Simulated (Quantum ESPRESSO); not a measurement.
# NbB2 (P6/mmm) in Quantum ESPRESSO: further runs

The runs below take NbB2 through phonons, Wannier functions, Hubbard U by linear response, with LDA, PBEsol, PBEsol+U.

All numbers are computed with Quantum ESPRESSO 7.5; they aren't measurements. Logs are shortened: lines on timing, memory, paths and dates and some standing lists are left out, and cuts for length are marked.

## (1) The crystal as given

The structure is hexagonal, space group P6/mmm (No. 191). Conventional cell: a = 3.086 Å, b = 3.086 Å, c = 3.306 Å, α = 90.00°, β = 90.00°, γ = 120.00°. Around Nb (site symmetry 6/mmm) lie 12 B at 2.43 Å. B (site symmetry -6m2) has 3 B at 1.78 Å as nearest neighbours.

## (2) Phonons, LDA

pw.in

```
&CONTROL
  calculation = 'scf'
  prefix = 'pwscf'
  outdir = './tmp'
  pseudo_dir = './pseudo'
  tprnfor = .true.
  tstress = .true.
  disk_io = 'low'
/
&SYSTEM
  ibrav = 0
  nat = 3
  ntyp = 2
  ecutwfc = 36
  ecutrho = 216
  nbnd = 16
  occupations = 'smearing'
  smearing = 'mp'
  degauss = 0.01469973
/
&ELECTRONS
  conv_thr = 6d-10
  electron_maxstep = 120
  mixing_beta = 0.5
/
ATOMIC_SPECIES
Nb    92.9064 Nb.LDA_PW-JTH.UPF
B     10.8100 B.LDA_PW-JTH.UPF
CELL_PARAMETERS angstrom
   3.0860000000    0.0000000000    0.0000000000
  -1.5430000000    2.6725543961    0.0000000000
   0.0000000000    0.0000000000    3.3060000000
ATOMIC_POSITIONS crystal
Nb     0.0000000000    0.0000000000    0.0000000000
B      0.6666666667    0.3333333333    0.5000000000
B      0.3333333333    0.6666666667    0.5000000000
K_POINTS automatic
10 10 8 0 0 0
```

relax.in

```
&CONTROL
  calculation = 'vc-relax'
  prefix = 'pwscf'
  outdir = './tmp'
  pseudo_dir = './pseudo'
  tprnfor = .true.
  tstress = .true.
  disk_io = 'low'
  nstep = 40
  forc_conv_thr = 0.0001
  etot_conv_thr = 1d-06
/
&SYSTEM
  ibrav = 0
  nat = 3
  ntyp = 2
  ecutwfc = 36
  ecutrho = 216
  nbnd = 16
  occupations = 'smearing'
  smearing = 'mp'
  degauss = 0.01469973
/
&ELECTRONS
  conv_thr = 6d-10
  electron_maxstep = 120
  mixing_beta = 0.5
/
&IONS
  ion_dynamics = 'bfgs'
/
&CELL
  cell_dynamics = 'bfgs'
  press = 0
  press_conv_thr = 0.2
/
ATOMIC_SPECIES
Nb    92.9064 Nb.LDA_PW-JTH.UPF
B     10.8100 B.LDA_PW-JTH.UPF
CELL_PARAMETERS angstrom
   3.0860000000    0.0000000000    0.0000000000
  -1.5430000000    2.6725543961    0.0000000000
   0.0000000000    0.0000000000    3.3060000000
ATOMIC_POSITIONS crystal
Nb     0.0000000000    0.0000000000    0.0000000000
B      0.6666666667    0.3333333333    0.5000000000
B      0.3333333333    0.6666666667    0.5000000000
K_POINTS automatic
10 10 8 0 0 0
```

scf2.in

```
&CONTROL
  calculation = 'scf'
  prefix = 'pwscf'
  outdir = './tmp'
  pseudo_dir = './pseudo'
  tprnfor = .true.
  tstress = .true.
  disk_io = 'low'
/
&SYSTEM
  ibrav = 0
  nat = 3
  ntyp = 2
  ecutwfc = 36
  ecutrho = 216
  nbnd = 16
  occupations = 'smearing'
  smearing = 'mp'
  degauss = 0.01469973
/
&ELECTRONS
  conv_thr = 1d-13
  electron_maxstep = 120
  mixing_beta = 0.5
  startingpot = 'file'
  startingwfc = 'file'
/
ATOMIC_SPECIES
Nb    92.9064 Nb.LDA_PW-JTH.UPF
B     10.8100 B.LDA_PW-JTH.UPF
CELL_PARAMETERS angstrom
   3.0724376399    0.0000000000    0.0000000000
  -1.5362188200    2.6608090477    0.0000000000
   0.0000000000    0.0000000000    3.2737751337
ATOMIC_POSITIONS crystal
Nb     0.0000000000    0.0000000000    0.0000000000
B      0.6666666667    0.3333333333    0.5000000000
B      0.3333333333    0.6666666667    0.5000000000
K_POINTS automatic
10 10 8 0 0 0
```

ph.in

```
phonons of NbB2
&INPUTPH
  prefix = 'pwscf'
  outdir = './tmp'
  tr2_ph = 1d-16
  fildyn = 'dyn'
  niter_ph = 60
  alpha_mix(1) = 0.4
/
0.0000000000 0.0000000000 0.0000000000
```

dynmat.in

```
&INPUT
  fildyn = 'dyn'
  asr = 'crystal'
  filout = 'dynmat.disp'
  fileig = 'dynmat.eig'
/
```

Potentials or basis: JTH 2.0 LDA.

Launch:

```console
$ OMP_NUM_THREADS=1 pw.x -in pw.in > pw.out
$ OMP_NUM_THREADS=1 pw.x -in relax.in > relax.out
$ OMP_NUM_THREADS=1 pw.x -in scf2.in > scf2.out
$ OMP_NUM_THREADS=1 ph.x -in ph.in > ph.out
$ OMP_NUM_THREADS=1 dynmat.x -in dynmat.in > dynmat.out
```

pw.out:

```text
This program is part of the open-source Quantum ESPRESSO suite
     for quantum simulation of materials; please cite
         "P. Giannozzi et al., J. Phys.:Condens. Matter 21 395502 (2009);
         "P. Giannozzi et al., J. Phys.:Condens. Matter 29 465901 (2017);
         "P. Giannozzi et al., J. Chem. Phys. 152 154105 (2020);
     in publications or presentations arising from this work. More details at

     file Nb.LDA_PW-JTH.UPF: wavefunction(s)  5S 5P 4D 0D renormalized
     file B.LDA_PW-JTH.UPF: wavefunction(s)  2S 0S 2P 0P renormalized
     Message from routine setup:
     using ibrav=0 with symmetry is DISCOURAGED, use correct ibrav instead

     G-vector sticks info
     --------------------
     sticks:   dense  smooth     PW     G-vecs:    dense   smooth      PW
     Sum         511     349    109                 9851     5375     985

     Using Slab Decomposition

     bravais-lattice index     =            0
     lattice parameter (alat)  =       5.8317  a.u.
     unit-cell volume          =     184.0017 (a.u.)^3
     number of atoms/cell      =            3
     number of atomic types    =            2
     number of electrons       =        19.00
     number of Kohn-Sham states=           16
     kinetic-energy cutoff     =      36.0000  Ry
     charge density cutoff     =     216.0000  Ry
     scf convergence threshold =      6.0E-10
     mixing beta               =       0.5000
     number of iterations used =            8  plain     mixing
     Exchange-correlation= SLA PW NOGX NOGC
                           (   1   4   0   0   0   0   0)

     celldm(1)=   5.831695  celldm(2)=   0.000000  celldm(3)=   0.000000
     celldm(4)=   0.000000  celldm(5)=   0.000000  celldm(6)=   0.000000

     crystal axes: (cart. coord. in units of alat)
               a(1) = (   1.000000   0.000000   0.000000 )
               a(2) = (  -0.500000   0.866025   0.000000 )
               a(3) = (   0.000000   0.000000   1.071290 )

     reciprocal axes: (cart. coord. in units 2 pi/alat)
               b(1) = (  1.000000  0.577350 -0.000000 )
               b(2) = (  0.000000  1.154701  0.000000 )
               b(3) = (  0.000000 -0.000000  0.933454 )

     PseudoPot. # 1 for Nb read from file:
     Nb.LDA_PW-JTH.UPF
     Pseudo is Projector augmented-wave + core cor, Zval = 13.0
     Generated using ATOMPAW code
     Shape of augmentation charge: BESSEL
     Using radial grid of 1074 points,  6 beta functions with:
                l(1) =   0
                l(2) =   0
                l(3) =   1
                l(4) =   1
                l(5) =   2
                l(6) =   2
     Q(r) pseudized with 0 coefficients

     PseudoPot. # 2 for B  read from file:
     B.LDA_PW-JTH.UPF
     Pseudo is Projector augmented-wave + core cor, Zval =  3.0
     Generated using ATOMPAW code
     Shape of augmentation charge: SINC**2
     Using radial grid of  906 points,  4 beta functions with:
                l(1) =   0
                l(2) =   0
                l(3) =   1
                l(4) =   1
     Q(r) pseudized with 0 coefficients

     atomic species   valence    mass     pseudopotential
     Nb               13.00    92.90640     Nb( 1.00)
     B                 3.00    10.81000     B ( 1.00)

     24 Sym. Ops., with inversion, found

   Cartesian axes

     site n.     atom                  positions (alat units)
         1        Nb     tau(   1) = (   0.0000000   0.0000000   0.0000000  )
         2        B      tau(   2) = (   0.5000000   0.2886751   0.5356448  )
         3        B      tau(   3) = (  -0.0000000   0.5773503   0.5356448  )

     number of k points=    70  Methfessel-Paxton smearing, width (Ry)=  0.0147
                       cart. coord. in units 2pi/alat
        k(    1) = (   0.0000000   0.0000000   0.0000000), wk =   0.0025000
        k(    2) = (   0.0000000   0.0000000   0.1166818), wk =   0.0050000
        k(    3) = (   0.0000000   0.0000000   0.2333636), wk =   0.0050000
        k(    4) = (   0.0000000   0.0000000   0.3500454), wk =   0.0050000
        k(    5) = (   0.0000000   0.0000000  -0.4667272), wk =   0.0025000
        k(    6) = (   0.0000000   0.1154701   0.0000000), wk =   0.0150000
[... 62 lines left out ...]
        k(   69) = (   0.3000000   0.5196152   0.3500454), wk =   0.0300000
        k(   70) = (   0.3000000   0.5196152  -0.4667272), wk =   0.0150000

     Dense  grid:     9851 G-vectors     FFT dimensions: (  27,  27,  30)

     Smooth grid:     5375 G-vectors     FFT dimensions: (  24,  24,  24)

     Check: negative core charge=   -0.000010

     Initial potential from superposition of free atoms

     starting charge      18.9978, renormalised to      19.0000
     Starting wfcs are   34 randomized atomic wfcs

     Self-consistent Calculation

     iteration #  1     ecut=    36.00 Ry     beta= 0.50
     Davidson diagonalization with overlap
     ethr =  1.00E-02,  avg # of iterations =  2.1

     total energy              =    -347.85358478 Ry
     estimated scf accuracy    <       0.96635364 Ry
[... 43 lines left out ...]
     iteration #  8     ecut=    36.00 Ry     beta= 0.50
     Davidson diagonalization with overlap
     ethr =  7.04E-11,  avg # of iterations =  2.1

     End of self-consistent calculation

          k = 0.0000 0.0000 0.0000 (   647 PWs)   bands (ev):

   -37.3401 -13.5922 -13.1086 -13.1086   4.0529  13.9342  13.9342  13.9395
    15.1229  19.5509  19.5509  21.4115  21.4115  22.6211  22.6211  22.8418
[... 118 lines left out ...]
   -37.2310 -13.8007 -13.7621 -13.2325   6.8831  10.5418  12.1683  12.3528
    14.6660  20.2493  20.6298  21.3323  22.9455  24.2151  25.2651  30.3437

          k = 0.0000-0.5774 0.0000 (   668 PWs)   bands (ev):

   -37.2447 -13.8924 -13.4553 -13.2908   7.7561   8.5940  13.0103  13.7808
    14.0210  18.6119  20.0094  20.9042  21.5049  24.3620  25.7416  27.1295

          k = 0.0000-0.5774 0.1167 (   664 PWs)   bands (ev):

   -37.2414 -13.8834 -13.5045 -13.2847   8.0089   8.2798  13.3697  13.5817
    13.8083  19.2874  19.3161  20.9555  22.1791  24.1776  25.9675  27.6315

          k = 0.0000-0.5774 0.2334 (   664 PWs)   bands (ev):

   -37.2333 -13.8617 -13.6214 -13.2698   7.6630   8.6962  12.7949  13.6324
    14.0917  18.7917  20.8571  21.0846  22.8270  23.8347  26.0678  28.9167

          k = 0.0000-0.5774 0.3500 (   672 PWs)   bands (ev):

   -37.2253 -13.8398 -13.7359 -13.2548   7.1626   9.6034  12.1985  12.9569
    14.6924  19.4415  21.2217  22.5086  22.7619  23.5614  25.2218  29.7080

          k = 0.0000-0.5774-0.4667 (   676 PWs)   bands (ev):

   -37.2219 -13.8307 -13.7826 -13.2486   6.9775  10.1619  11.9845  12.4273
    14.9178  20.4263  21.2811  21.9832  23.3662  23.4593  24.7943  28.7423

          k = 0.1000 0.1732 0.0000 (   677 PWs)   bands (ev):
[... 196 lines left out ...]
   -37.2118 -13.7627 -13.6666 -13.5226   7.7159   8.6586  12.1099  13.8439
    13.9820  20.4845  22.6593  22.7201  23.2882  24.1170  24.3566  27.0006

     the Fermi energy is    18.2518 ev

!    total energy              =    -348.20700887 Ry
     total all-electron energy =      -348.207009 Ry
     estimated scf accuracy    <          4.1E-10 Ry
     smearing contrib. (-TS)   =      -0.00017501 Ry
     internal energy E=F+TS    =    -348.20683386 Ry

     The total energy is F=E-TS. E is the sum of the following terms:
     one-electron contribution =      -4.07896331 Ry
     hartree contribution      =      18.16667428 Ry
     xc contribution           =     -20.38938590 Ry
     ewald contribution        =    -114.61422817 Ry
     one-center paw contrib.   =    -227.29093077 Ry

     convergence has been achieved in   8 iterations

     Forces acting on atoms (cartesian axes, Ry/au):

     atom    1 type  1   force =     0.00000000    0.00000000    0.00000000
     atom    2 type  2   force =    -0.00000000   -0.00000000   -0.00000000
     atom    3 type  2   force =     0.00000000    0.00000000    0.00000000

     Total force =     0.000000     Total SCF correction =     0.000000

     Computing stress (Cartesian axis) and pressure

          total   stress  (Ry/bohr**3)                   (kbar)     P=      -55.34
  -0.00035356   0.00000000   0.00000000          -52.01        0.00        0.00
   0.00000000  -0.00035356  -0.00000000            0.00      -52.01       -0.00
  -0.00000000   0.00000000  -0.00042150           -0.00        0.00      -62.00

=------------------------------------------------------------------------------=
   JOB DONE.
=------------------------------------------------------------------------------=
```

Wall time 4.8 min (1 thread of Arm Neoverse V1, shared host); peak memory 0.07 GiB.

What came out:

| Property | Result |
| --- | --- |
| Free energy | -4737.6058 eV |
| Relaxed volume | 8.92 Å³/atom |
| Relaxed cell | a = 3.072 Å, b = 3.072 Å, c = 3.274 Å, α = 90.00°, β = 90.00°, γ = 120.00° |
| Space group after relaxing (to 0.05 Å) | P6/mmm (No. 191) |
| Pressure after relaxing | 0.0 GPa |
| Band gap on the k mesh | none (metal or under the smearing width) |
| Highest phonon frequency at Γ | 819 cm⁻¹ |

The path:
| step | energy change (eV) | largest force (eV/Å) | pressure (GPa) | volume (Å³) |
| --- | --- | --- | --- | --- |
| 1 | 0.0000 | 0.0000 | -5.53 | 27.27 |
| 2 | -0.0063 | 0.0000 | 3.20 | 26.50 |
| 3 | -0.0091 | 0.0000 | -0.06 | 26.77 |
| 4 | -0.0091 | 0.0000 | -0.03 | 26.77 |
| 5 | -0.0091 | 0.0000 | 0.00 | 26.76 |
| 6 | -0.0091 | 0.0000 | 0.00 | 26.76 |

Final structure:
```
CELL_PARAMETERS angstrom
3.07244 0.00000 0.00000
-1.53622 2.66081 0.00000
0.00000 0.00000 3.27378
ATOMIC_POSITIONS crystal
Nb 0.00000 0.00000 0.00000
B 0.66667 0.33333 0.50000
B 0.33333 0.66667 0.50000
```

Phonon frequencies in cm⁻¹ (negative: imaginary):
```csv
q point,frequencies
"(0.000, 0.000, 0.000)",-1 -1 -1 454 454 508 555 819 819
```

Optical modes at Γ, degenerate ones joined:
```tsv
cm⁻¹	components	symmetry	active in
454	2	E1u	IR
508	1	A2u	IR
555	1	B1g	silent
819	2	E2g	Raman
```

Caveat: the mesh is thin for the phonons of a metal; the cutoff is low for these files, which shifts pressure and relaxed volume.

[end of part 1 of 3]
